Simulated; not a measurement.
Al2O3:

```
CELL_PARAMETERS angstrom
2.39880 1.38495 4.46271
-2.39880 1.38495 4.46271
0.00000 -2.76990 4.46271
ATOMIC_POSITIONS crystal
Al 0.69320 0.69320 0.69320
Al 0.30680 0.30680 0.30680
Al 0.50000 0.50000 0.50000
Al 0.00000 0.00000 0.00000
O 0.10797 0.39604 0.72036
O 0.27964 0.89203 0.60396
O 0.60396 0.27964 0.89203
O 0.39604 0.72036 0.10797
O 0.72036 0.10797 0.39604
O 0.89203 0.60396 0.27964
```

Measurements of this composition are mostly on another form, of space group No. 167.

Base run:

| Quantity | Value |
| --- | --- |
| Program | unnamed code |
| Functional | PBEsol |
| Potentials or basis | built-in PAW |
| Cutoff | 420 eV (not typed: the program's choice for these potentials) |
| k mesh | 5 × 5 × 5 |
| Occupations | fermi-dirac, width 0.05 eV |
| Spin | no spin polarisation |

Its results: band gap on the k mesh 5.96 eV, indirect (least direct gap 5.98 eV); pressure 2.8 GPa; largest force 0.151 eV/Å.

Question: After a change of settings the same cell gave: band gap on the k mesh 6.30 eV, indirect (least direct gap 6.32 eV); pressure 11.6 GPa; largest force 0.230 eV/Å. Which change was it?
A. functional from PBEsol to r2SCAN; cutoff from 420 eV (not typed: the program's choice for these potentials) to 500 eV (not typed: the program's choice for these potentials)
B. functional from PBEsol to BLYP
C. functional from PBEsol to RPBE

Answer: B.

BLYP binds less tightly than PBEsol, so the same cell stands under more pressure.

Caveats: the PAW data sets come from PBE, with cores solved anew for the run's functional, which leaves a small shift of forces and pressure.

Time and hardware: 5 timed runs behind this (inputs of 10 atoms) took 4.3 to 12 s of wall time each (median 4.5 s), on 4 threads of Arm Neoverse V2. For example: BLYP band structure, 4.4 s; RPBE band structure, 4.5 s; PBEsol band structure, 6.2 s; r2SCAN band structure, 12 s. Launch command: `dft run input.yaml --threads 4 --pin off --max-ram 11264MiB --backend cpu --events-out ev --progress --plain --runs-dir out`. This isn't a like-for-like benchmark. The hosts were shared, and the program was a development build.
